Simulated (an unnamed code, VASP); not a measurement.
# Two plane-wave programs on GaP

```
Ga P
1.0
     3.84172    0.00000    0.00000
    -1.92086    3.32703    0.00000
     0.00000    0.00000    6.33293
Ga P
2 2
Cartesian
  1.9209 1.1090 3.1664
  0.0000 2.2180 -0.0001
  1.9209 1.1090 5.5351
  0.0000 2.2180 2.3686
```

Alike in both runs: functional LDA; k mesh 9 × 9 × 4; occupations gaussian, width 0.02 eV; no spin polarisation.

The unnamed code relaxed the structure, and its values are those at the end. VASP's run is a single point on that final structure, the one shown.

|  | VASP | unnamed code |
| --- | --- | --- |
| version | VASP 6.6.1 | unnamed code |
| potentials or method | VASP PAW LDA potentials, release 64 (Ga_d, P) | scalar-relativistic, plane waves, PAW |
| plane-wave cutoff (eV) | 520 | 420 |
| valence electrons in the cell | 36 | 36 |

|  | VASP | unnamed code | unnamed code less VASP |
| --- | --- | --- | --- |
| gap on the k mesh at the Fermi level (eV) | 1.21 | 1.20 | -0.014 |
| least direct gap on the mesh (eV) | 1.21 | 1.20 | -0.014 |
| pressure (GPa) | -2.5 | -2.8 | -0.26 |

The unnamed code warned: «stress_scf_threshold_loose».

Caveats: an odd mesh through Γ misses points on the zone boundary, where band edges often lie.

How long it took:

- unnamed code: 21 s of wall time on 1 thread of an Arm Neoverse V1, started by `dft run input.yaml --threads 1 --pin off --max-ram 3072MiB --backend cpu --events-out ev --progress --plain --runs-dir out`.

Each run was timed once on a shared host, so it is rough. The unnamed code's time covers its whole relaxation, of 3 steps. The unnamed code was a development build.
